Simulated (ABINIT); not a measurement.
ScS:

```xyz
2
Lattice="0.0000 2.5830 2.5830 2.5830 0.0000 2.5830 2.5830 2.5830 0.0000" Properties=species:S:1:pos:R:3 pbc="T T T"
Sc    2.5830    2.5830    2.5830
S     0.0000    0.0000    0.0000
```

Base run:

- Program: ABINIT 10.8.3 (patched build)
- Functional: RPBE
- Potentials or basis: JTH PAW PBE v2.0
- Cutoff: 544 eV
- k mesh: 9 × 9 × 9
- Occupations: fermi-dirac, width 0.05 eV
- Spin: no spin polarisation

Its results: band gap on the k mesh none (metal or under the smearing width); pressure 5.8 GPa.

Q: The run is repeated on the same cell with these changes: functional from RPBE to PBEsol. What comes out?

A: Band gap on the k mesh none (metal or under the smearing width); pressure -1.1 GPa.

PBEsol binds more tightly than RPBE, so the same cell stands under less pressure.

Caveats: the PAW data sets were made with another functional, which shifts forces and pressure a little.

Wall time of the runs with 2 atoms in the input: RPBE band structure, 51 s; PBEsol band structure, 62 s. They ran on one thread of Arm Neoverse V2. Launch command: `abinit run.abi > log 2>&1`. Each time covers all that its run computed. The hosts were shared, so the times are rough.
